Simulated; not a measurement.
# CrCuO2 (R-3m): settings compared, part 2 of 2

**4. Density of states, PBEsol+U, collinear spin, ferromagnetic start**

Input file input.yaml:

```yaml
crystal:
  lattice:
    - [1.4867, 0.8583466452, 5.7]
    - [-1.4867, 0.8583466452, 5.7]
    - [0.0, -1.7166932904, 5.7]
  atoms:
    - { symbol: Cu, position: [0.0, 0.0, 0.0], spin: 0.6 }
    - { symbol: Cr, position: [0.5, 0.5, 0.5], spin: 3.0 }
    - { symbol: O, position: [0.89208, 0.89208, 0.89208] }
    - { symbol: O, position: [0.10792, 0.10792, 0.10792] }
kpoints:
  mp_grid: { grid: [10, 10, 10] }
scf:
  occupations: { method: fermi_dirac, width: 0.05 }
hamiltonian:
  xc: pbesol
  pseudopotentials: { kind: all_electron, lapw: { basis_error: 0.002 } }
  hubbard:
    sites: [{ species: Cr, l: d, u_eff: 4 }, { species: Cu, l: d, u_eff: 4 }]
    double_counting: fll
    projectors: ortho-atomic
magnetization:
  spin_polarized: true
output:
  forces: true
  stress: true
  eigenvalues: true
  dos: { projected: false, de: 0.1, e_range: [-10, 6] }
```

Potentials or basis: all-electron LAPW, scalar-relativistic.

Run with:

```
$ dft run input.yaml --threads 4 --pin off --max-ram 12288MiB --backend cpu --events-out ev --progress --plain --runs-dir out
```

The log of the run:

```text
Warning: RAYON_NUM_THREADS=4 ignored (pool sized by the plan → 4); use --threads N
Cu: projections on atomic orbitals take those of the free atom 1s2 2s2 2p6 3s2 3p6 3d10 4s1, of charge +0.00 (hamiltonian.pseudopotentials.projection_atoms)
Cr: projections on atomic orbitals take those of the free atom 1s2 2s2 2p6 3s2 3p6 3d5 4s1, of charge +0.00 (hamiltonian.pseudopotentials.projection_atoms)
O: projections on atomic orbitals take those of the free atom 1s2 2s2 2p4, of charge +0.00 (hamiltonian.pseudopotentials.projection_atoms)
LAPW: plane waves up to 10.958 Å⁻¹, error target 2.0e-3 eV per atom; small_component_spin mean_spin; O in spheres of 0.822 Å, 8 of its electrons in bands, Dirac shells []; Cr in spheres of 1.023 Å, 20 of its electrons in bands, Dirac shells []; Cu in spheres of 1.023 Å, 19 of its electrons in bands, Dirac shells [] (how accurate: hamiltonian.pseudopotentials.lapw.basis_error, Limitations)
Engine: dft, x86_64-unknown-linux-gnu
Pseudopotentials: kind: all_electron
Pseudopotential: Cu, LAPW, valence charge 19, lapw/all_electron/scalar/gaussian/Cu, Koelling and Harmon's equation, gaussian nucleus
Pseudopotential: Cr, LAPW, valence charge 20, lapw/all_electron/scalar/gaussian/Cr, Koelling and Harmon's equation, gaussian nucleus
Pseudopotential: O, LAPW, valence charge 8, lapw/all_electron/scalar/gaussian/O, Koelling and Harmon's equation, gaussian nucleus
Functional definition: PBEsol
[... 59 lines left out ...]
--- Forces (eV/Å), atoms counted from 1 ---
  atom   1  Cu    -0.00000000     0.00000000     0.00000000
  atom   2  Cr     0.00000000     0.00000000    -0.00000000
  atom   3  O      0.00000000    -0.00000000    -0.11596649
  atom   4  O     -0.00000000     0.00000000     0.11596649
  max |Σ_I F_I| component: 4.16e-17 eV/Å
--- Stress (GPa, compression-positive) ---
        1.383221      -0.000000       0.000000
       -0.000000       1.383221      -0.000000
        0.000000      -0.000000      -0.006456
  P = ⅓ Tr σ = 0.9200 GPa (9.200 kbar)
--- Band table (eV; the first three rows and the last of 232) ---
  k-point 0 ↑: bands = ["-547.2452", "-547.2452", "-547.2355", "-492.7193", "-492.7190", "-99.1672", "-61.4907", "-56.8010", "-56.6818", "-56.6818", "-32.9151", "-32.8645", "-32.8645", "-8.3742", "-6.7456", "2.9616", "5.6789", "5.6789", "7.2326", "7.8806", "8.1589", "8.1589", "8.3304", "8.3304", "9.1130", "9.1130", "9.1131", "9.1131", "9.4414", "13.7716", "14.7378", "14.7378", "18.2640", "20.2014", "24.1687", "28.6507"]
  k-point 1 ↑: bands = ["-547.2452", "-547.2452", "-547.2355", "-492.7193", "-492.7189", "-99.1669", "-61.4874", "-56.8009", "-56.6831", "-56.6821", "-32.9120", "-32.8829", "-32.8685", "-8.2686", "-6.7492", "3.1199", "5.3786", "5.7852", "7.2039", "7.8651", "8.0369", "8.1257", "8.2932", "8.3628", "8.6556", "8.8107", "9.3833", "9.5313", "9.6436", "13.9335", "14.4831", "14.6851", "18.7156", "20.4344", "24.4319", "26.9284"]
  k-point 2 ↑: bands = ["-547.2452", "-547.2452", "-547.2355", "-492.7193", "-492.7188", "-99.1662", "-61.4800", "-56.8006", "-56.6863", "-56.6830", "-32.9304", "-32.9037", "-32.8789", "-7.9828", "-6.7631", "3.5573", "4.8510", "6.0715", "6.6191", "7.6174", "7.6307", "8.0555", "8.4716", "8.4998", "8.5203", "8.8784", "9.5139", "9.7397", "9.9935", "13.9030", "14.4128", "14.5774", "19.6844", "20.9911", "23.8062", "25.3312"]
  k-point 115 ↓: bands = ["-546.3188", "-546.3188", "-546.2770", "-492.7601", "-492.7598", "-99.1757", "-58.4260", "-56.8130", "-56.6897", "-56.6897", "-29.8868", "-29.8868", "-29.8577", "-8.1195", "-7.0063", "5.3354", "6.0102", "6.8913", "6.8913", "7.3787", "7.7210", "7.7210", "8.2673", "8.2673", "10.0652", "10.0652", "14.8944", "14.8944", "15.0438", "15.5180", "16.3857", "16.3857", "17.4626", "20.8600", "25.3026", "28.9928"]
Occupation matrices written to <dir>
```

Run time: 35 s. Hardware: 4 threads of Intel Xeon 6975P-C (Granite Rapids), shared host; peak memory 1.5 GiB.

Results:

```
Free energy            : -77646.5433 eV
Pressure               : 0.9 GPa
Largest force          : 0.116 eV/Å
Band gap on the k mesh : 1.94 eV, indirect (least direct gap 2.60 eV)
Net moment             : 3.00 μB per cell
Absolute moment        : 3.23 μB per cell
Site moments           : Cu +0.00; Cr +2.69; O -0.04 μB
```

Forces on the atoms (eV/Å):
```
Cu   0.000  0.000  0.000
Cr   0.000  0.000  0.000
O    0.000  0.000 -0.116
O    0.000  0.000  0.116
```

States per cell in windows of 1 eV (zero at the valence-band top; states under -8 eV left out):
```csv
from (eV),up,down
-8.0,0.43,0.00
-7.0,1.18,0.47
-6.0,1.15,1.46
-5.0,1.72,1.77
-4.0,1.92,2.31
-3.0,3.55,2.23
-2.0,2.46,2.20
-1.0,1.57,0.57
0.0,0.02,0.00
1.0,0.00,0.00
2.0,0.71,0.21
3.0,1.48,1.01
4.0,0.74,2.69
5.0,0.06,2.09
6.0,0.05,0.01
```

Caveat: the magnetic state may not be the lowest; U is the effective U less J, on atomic orbitals that reach past the spheres; only a ferromagnetic start was run, and an antiferromagnetic order may lie lower in energy; the density of states is complete only up to the lowest level of the last band computed.

**5. Density of states, PBEsol+U, collinear spin, ferromagnetic start**

input.yaml, as its differences from that of step 4:

```diff
@@ -18,3 +18,3 @@
   hubbard:
-    sites: [{ species: Cr, l: d, u_eff: 4 }, { species: Cu, l: d, u_eff: 4 }]
+    sites: [{ species: Cr, l: d, u_eff: 6 }, { species: Cu, l: d, u_eff: 6 }]
     double_counting: fll
```

Potentials or basis: all-electron LAPW, scalar-relativistic.

Run with:

```
$ dft run input.yaml --threads 4 --pin off --max-ram 12288MiB --backend cpu --events-out ev --progress --plain --runs-dir out
```

The log of the run:

```text
Warning: RAYON_NUM_THREADS=4 ignored (pool sized by the plan → 4); use --threads N
Cu: projections on atomic orbitals take those of the free atom 1s2 2s2 2p6 3s2 3p6 3d10 4s1, of charge +0.00 (hamiltonian.pseudopotentials.projection_atoms)
Cr: projections on atomic orbitals take those of the free atom 1s2 2s2 2p6 3s2 3p6 3d5 4s1, of charge +0.00 (hamiltonian.pseudopotentials.projection_atoms)
O: projections on atomic orbitals take those of the free atom 1s2 2s2 2p4, of charge +0.00 (hamiltonian.pseudopotentials.projection_atoms)
LAPW: plane waves up to 10.958 Å⁻¹, error target 2.0e-3 eV per atom; small_component_spin mean_spin; O in spheres of 0.822 Å, 8 of its electrons in bands, Dirac shells []; Cr in spheres of 1.023 Å, 20 of its electrons in bands, Dirac shells []; Cu in spheres of 1.023 Å, 19 of its electrons in bands, Dirac shells [] (how accurate: hamiltonian.pseudopotentials.lapw.basis_error, Limitations)
Engine: dft, x86_64-unknown-linux-gnu
Pseudopotentials: kind: all_electron
Pseudopotential: Cu, LAPW, valence charge 19, lapw/all_electron/scalar/gaussian/Cu, Koelling and Harmon's equation, gaussian nucleus
Pseudopotential: Cr, LAPW, valence charge 20, lapw/all_electron/scalar/gaussian/Cr, Koelling and Harmon's equation, gaussian nucleus
Pseudopotential: O, LAPW, valence charge 8, lapw/all_electron/scalar/gaussian/O, Koelling and Harmon's equation, gaussian nucleus
Functional definition: PBEsol
[... 82 lines left out ...]
--- Forces (eV/Å), atoms counted from 1 ---
  atom   1  Cu    -0.00000000     0.00000000     0.00000000
  atom   2  Cr    -0.00000000     0.00000000     0.00000000
  atom   3  O      0.00000000    -0.00000000    -0.15190580
  atom   4  O     -0.00000000     0.00000000     0.15190580
  max |Σ_I F_I| component: 9.25e-18 eV/Å
--- Stress (GPa, compression-positive) ---
        3.373200       0.000000       0.000000
        0.000000       3.373200      -0.000000
        0.000000      -0.000000       3.031344
  P = ⅓ Tr σ = 3.2592 GPa (32.592 kbar)
--- Band table (eV; the first three rows and the last of 232) ---
  k-point 0 ↑: bands = ["-547.5979", "-547.5979", "-547.5858", "-492.5747", "-492.5743", "-98.8355", "-61.8184", "-56.4359", "-56.3767", "-56.3767", "-33.2248", "-33.1803", "-33.1803", "-8.3525", "-6.6726", "2.5663", "5.2869", "5.2869", "6.7918", "7.2987", "7.2987", "7.5569", "7.5569", "7.9621", "8.5559", "8.5559", "8.7649", "9.1836", "9.1836", "13.6979", "14.7518", "14.7518", "18.2753", "20.1869", "24.1669", "28.5930"]
  k-point 1 ↑: bands = ["-547.5979", "-547.5979", "-547.5858", "-492.5747", "-492.5742", "-98.8351", "-61.8144", "-56.4358", "-56.3779", "-56.3770", "-33.2218", "-33.1986", "-33.1843", "-8.2445", "-6.6723", "2.7287", "4.9788", "5.4091", "6.7739", "7.1430", "7.2237", "7.5137", "7.6086", "8.1226", "8.2873", "8.5014", "8.8040", "9.1765", "9.4378", "13.8774", "14.4976", "14.7015", "18.7253", "20.4201", "24.4243", "26.9978"]
  k-point 2 ↑: bands = ["-547.5979", "-547.5979", "-547.5858", "-492.5747", "-492.5739", "-98.8341", "-61.8059", "-56.4355", "-56.3813", "-56.3779", "-33.2456", "-33.2138", "-33.1946", "-7.9530", "-6.6765", "3.1799", "4.4020", "5.7498", "6.2916", "6.9848", "7.0010", "7.3865", "7.7552", "7.9964", "8.1576", "8.6024", "8.9752", "9.2953", "9.6859", "13.8955", "14.4087", "14.5993", "19.6966", "20.9780", "23.8700", "25.3293"]
  k-point 115 ↓: bands = ["-546.6571", "-546.6571", "-546.6124", "-492.6354", "-492.6349", "-98.8449", "-58.6970", "-56.4507", "-56.3858", "-56.3858", "-30.1519", "-30.1519", "-30.1146", "-8.0905", "-6.9906", "5.4778", "5.9985", "7.0219", "7.0452", "7.0452", "7.2396", "7.2396", "7.5277", "7.5277", "9.8766", "9.8766", "15.0360", "15.5544", "15.5544", "16.0390", "16.6842", "16.6842", "17.5349", "20.8378", "25.3416", "28.9919"]
Occupation matrices written to <dir>
```

Wall time 3.8 min (4 threads of Intel Xeon 6975P-C (Granite Rapids), shared host); peak memory 5.4 GiB.

Results:

| Item | Value |
| --- | --- |
| Free energy | -77645.2875 eV |
| Pressure | 3.3 GPa |
| Largest force | 0.152 eV/Å |
| Band gap on the k mesh | 2.30 eV, indirect (least direct gap 3.02 eV) |
| Net moment | 3.00 μB per cell |
| Absolute moment | 3.31 μB per cell |
| Site moments | Cu -0.00; Cr +2.73; O -0.07 μB |

Forces in eV/Å, atoms in the order of the input:
```
Cu   0.000  0.000  0.000
Cr   0.000  0.000  0.000
O    0.000  0.000 -0.152
O    0.000  0.000  0.152
```

States per cell in windows of 1 eV (zero at the valence-band top; states under -8 eV left out):
```tsv
from (eV)	up	down
-8.0	0.71	0.00
-7.0	0.97	0.14
-6.0	1.13	1.53
-5.0	1.88	1.83
-4.0	2.95	2.89
-3.0	3.03	2.10
-2.0	2.15	1.93
-1.0	1.18	0.59
0.0	0.00	0.00
1.0	0.00	0.00
2.0	0.37	0.01
3.0	1.62	0.75
4.0	0.86	0.89
5.0	0.15	3.23
6.0	0.01	1.12
```

Caveat: the magnetic state may not be the lowest; U is the effective U less J, on atomic orbitals that reach past the spheres; only a ferromagnetic start was run, and an antiferromagnetic order may lie lower in energy; the density of states is complete only up to the lowest level of the last band computed.

**6. Density of states, PBEsol+U, collinear spin, ferromagnetic start**

input.yaml, as its differences from that of step 5:

```diff
@@ -18,3 +18,3 @@
   hubbard:
-    sites: [{ species: Cr, l: d, u_eff: 6 }, { species: Cu, l: d, u_eff: 6 }]
+    sites: [{ species: Cr, l: d, u_eff: 8 }, { species: Cu, l: d, u_eff: 8 }]
     double_counting: fll
```

Potentials or basis: all-electron LAPW, scalar-relativistic.

Run with:

```
$ dft run input.yaml --threads 4 --pin off --max-ram 12288MiB --backend cpu --events-out ev --progress --plain --runs-dir out
```

Wall time 3.2 min (4 threads of Intel Xeon 6975P-C (Granite Rapids), shared host); peak memory 5.2 GiB.

The run converged. Its results:

```yaml
Free_energy: -77644.1066 eV
Pressure: 5.7 GPa
Largest_force: 0.185 eV/Å
Band_gap_on_the_k_mesh: 2.65 eV, indirect (least direct gap 3.34 eV)
Net_moment: 3.00 μB per cell
Absolute_moment: 3.40 μB per cell
Site_moments: Cu -0.00; Cr +2.77; O -0.09 μB
```

Forces on the atoms (eV/Å):
```
Cu   0.000  0.000  0.000
Cr   0.000  0.000  0.000
O    0.000  0.000 -0.185
O    0.000  0.000  0.185
```

Stress tensor (GPa, compression positive):
```
5.41 0.00 0.00
0.00 5.41 0.00
0.00 0.00 6.15
```

Levels at points of the mesh, in eV from the valence-band top:
Spin up:
```
              k point  band 26  band 27  band 28  band 29  band 30  band 31  band 32  band 33
   (0.00, 0.00, 0.00)    -2.14    -2.03    -1.01    -1.01     3.36     4.51     4.51     8.02
  (0.00, 0.00, -0.50)    -1.79    -1.78    -1.34    -0.20     3.76     4.28     4.65     7.50
 (0.00, -0.50, -0.50)    -2.25    -1.99    -1.43    -0.08     3.78     4.47     4.54     8.40
(-0.50, -0.50, -0.50)    -2.80    -1.34    -0.39    -0.39     4.34     4.34     4.79     6.58
```
Spin down:
```csv
k point,band 24,band 25,band 26,band 27,band 28,band 29
"(0.00, 0.00, 0.00)",-2.10,-1.15,-1.15,3.20,5.97,5.97
"(0.00, 0.00, -0.50)",-1.76,-1.36,-0.23,4.13,5.94,6.44
"(0.00, -0.50, -0.50)",-2.27,-1.70,-0.36,4.57,5.58,6.22
"(-0.50, -0.50, -0.50)",-3.06,-0.51,-0.51,4.76,5.96,5.96
```

States per cell in windows of 0.5 eV (zero at the valence-band top; states under -8 eV left out):
```csv
from (eV),up,down
-8.0,0.37,0.00
-7.5,0.61,0.00
-7.0,0.29,0.00
-6.5,0.54,0.02
-6.0,0.56,0.55
-5.5,0.57,0.80
-5.0,0.69,0.63
-4.5,1.48,1.61
-4.0,1.94,1.41
-3.5,1.33,1.21
-3.0,1.20,1.46
-2.5,1.06,0.60
-2.0,1.05,1.12
-1.5,0.95,0.85
-1.0,0.79,0.40
-0.5,0.55,0.34
0.0,0.00,0.00
0.5,0.00,0.00
1.0,0.00,0.00
1.5,0.00,0.00
2.0,0.00,0.00
2.5,0.08,0.00
3.0,0.43,0.02
3.5,0.81,0.35
4.0,0.77,0.39
4.5,0.36,0.15
5.0,0.45,0.08
5.5,0.09,0.77
6.0,0.03,1.66
6.5,0.00,1.92
```

Caveat: the magnetic state may not be the lowest; U is the effective U less J, on atomic orbitals that reach past the spheres; only a ferromagnetic start was run, and an antiferromagnetic order may lie lower in energy; the density of states is complete only up to the lowest level of the last band computed.

**7. Overview**

```csv
level,U,gap on the mesh (eV),pressure (GPa),moment (μB),largest force (eV/Å)
PBEsol,-,0.99,-3.6,3.00,0.07
PBEsol+U,"Cr d U = 2 eV, Cu d U = 2 eV",1.54,-1.4,3.00,0.08
PBEsol+U,"Cr d U = 4 eV, Cu d U = 4 eV",1.94,0.9,3.00,0.12
PBEsol+U,"Cr d U = 6 eV, Cu d U = 6 eV",2.30,3.3,3.00,0.15
PBEsol+U,"Cr d U = 8 eV, Cu d U = 8 eV",2.65,5.7,3.00,0.18
```

Alike in all rows: task density of states; potentials or basis all-electron LAPW, scalar-relativistic; spin collinear, ferromagnetic start; cell as given; k mesh 10 × 10 × 10; cutoff (eV) 457; smearing fermi-dirac 0.05 eV; basis error allowed 0.002 eV/atom.

On the cell as given the gap runs from 0.99 eV (PBEsol) to 2.65 eV (PBEsol+U). The pressure there spans -3.6 GPa (PBEsol) to 5.7 GPa (PBEsol+U); a positive pressure means that this level wants a larger cell, a negative one a smaller.

Caveats: only a ferromagnetic start was run, and an antiferromagnetic order may lie lower in energy; the density of states is complete only up to the lowest level of the last band computed; the magnetic state may not be the lowest (some runs); U is the effective U less J, on atomic orbitals that reach past the spheres (some runs).

Compare energies only between runs with the same functional and basis.
